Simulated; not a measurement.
Here is a calculation.

input.yaml

```yaml
crystal:
  lattice:
    - [4.9589, 0.0, 0.0]
    - [0.0, 4.9589, 0.0]
    - [0.0, 0.0, 4.8396]
  atoms:
    - { symbol: Bi, position: [0.5, 0.0, 0.6082] }
    - { symbol: Bi, position: [0.0, 0.5, 0.3918] }
    - { symbol: In, position: [0.5, 0.5, 0.0] }
    - { symbol: In, position: [0.0, 0.0, 0.0] }
hamiltonian:
  xc: rpbe
  pseudopotentials: { kind: paw }
  dispersion: d3bj
kpoints:
  mp_grid: { grid: [6, 6, 6] }
scf:
  occupations: { method: fermi_dirac, width: 0.05 }
output:
  forces: true
  stress: true
relax:
  f_tol: 0.01
  max_steps: 40
  cell: { stress_tol: 0.05 }
```

Potentials or basis: built-in PAW.

Command:

```console
$ dft run input.yaml --threads 2 --pin off --max-ram 5632MiB --backend cpu --events-out ev --progress --plain --runs-dir out
```

Question: What does it give for the space group after relaxing (to 0.05 Å)?

Answer: P4/mmm (No. 123).

Question: Estimate the relaxed cell.

Answer: a = 4.540 Å, b = 4.540 Å, c = 4.218 Å, α = 90.00°, β = 90.00°, γ = 90.00°.

The path:
```csv
step,energy change (eV),largest force (eV/Å),volume (Å³)
1,0.0000,0.2727,119.01
2,-1.3805,0.8991,102.57
3,-2.2114,0.6303,88.55
4,-2.3204,0.2468,85.10
5,-2.3608,0.0169,87.71
6,-2.3636,0.0020,87.04
7,-2.3636,0.0001,86.98
8,-2.3569,0.0002,86.98
9,-2.3569,0.0001,86.94
10,-2.3569,0.0000,86.94
```

Caveat: the volume moved by over 15 %; the plane-wave basis is chosen anew once the cell has moved, so the energies of steps on either side of that aren't comparable; the volume moved by -27 % from the deposited cell, more than functionals usually miss; the PAW data sets come from PBE, with cores solved anew for the run's functional, which leaves a small shift of forces and pressure.

Run time: the RPBE+D3(BJ) cell relaxation behind this (4 atoms in its input) needed 40 s of wall time on 2 threads of Arm Neoverse V1, with a peak memory of 0.47 GiB. The host was shared, and the program was a development build.
